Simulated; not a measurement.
Level of theory: DFT PBE, scalar-relativistic, plane waves, PAW. Cutoff 420 eV, Γ-centred meshes of about 0.25 Å⁻¹ or finer for metals and 0.3 Å⁻¹ for insulators (2π included), Gaussian smearing. No spin polarisation.

These are static total energies at zero pressure.

Two forms of YbIr2 were relaxed alike.

A.

```yaml
crystal:
  lattice:
    - [0.00000, 3.77556, 3.77556]
    - [3.77556, 0.00000, 3.77556]
    - [3.77556, 3.77556, 0.00000]
  atoms:
    - { symbol: Yb, position: [0.50000, 0.50000, 0.50000] }
    - { symbol: Yb, position: [0.75000, 0.75000, 0.75000] }
    - { symbol: Ir, position: [0.12500, 0.12500, 0.12500] }
    - { symbol: Ir, position: [0.62500, 0.12500, 0.12500] }
    - { symbol: Ir, position: [0.12500, 0.62500, 0.12500] }
    - { symbol: Ir, position: [0.12500, 0.12500, 0.62500] }
```

B.

```yaml
crystal:
  lattice:
    - [4.23143, 0.00000, 0.00000]
    - [-2.11571, 3.66452, 0.00000]
    - [0.00000, 0.00000, 4.04161]
  atoms:
    - { symbol: Yb, position: [0.00000, 0.00000, 0.00000] }
    - { symbol: Ir, position: [0.66667, 0.33333, 0.50000] }
    - { symbol: Ir, position: [0.33333, 0.66667, 0.50000] }
```

Question: Which is lower in energy, and by how much?

Answer: A is lower, by 0.30 eV/atom. A has the cubic Laves (C15) type, space group Fd-3m (No. 227), 17.9 Å³/atom and no gap on its mesh; B has the AlB2 type, space group P6/mmm (No. 191), 20.9 Å³/atom and no gap. Counting all near atoms (those within 1.25 times the shortest distance at each site; a plus sign parts nearer from farther groups), A has Yb 16, Ir 6+6 and B has Yb 12, Ir 3. The denser one is the lower, and pressure would at first widen the difference. Both come from trial cells of a structure search. A has the structure into which a cell as deposited in COD relaxes.

These runs have no spin–orbit coupling, which can matter for Ir. A magnetic state wasn't ruled out in cells without spin, among them Fd-3m. The 4f shell of Yb is treated without a Hubbard U. Trial moments fell under 0.15 μB along the way in P6/mmm; another start might hold them. Cells relaxed within their symmetry can be saddle points.

Wall times, where recorded: PBE single point (2 runs, 3 to 6 atoms), 26 to 34 s each on one thread; PBE cell relaxation (4 runs, 3 to 6 atoms), 66 to 70 s each on one thread; PBE phonon run, 12 min on 3 threads. They ran on Arm Neoverse V1. Launch command of the longest: `dft run input.yaml --threads 3 --pin off --max-ram 7680MiB --backend cpu --events-out ev --progress --plain --runs-dir out`. This isn't a like-for-like benchmark. The hosts were shared with other jobs. The program was a development build.
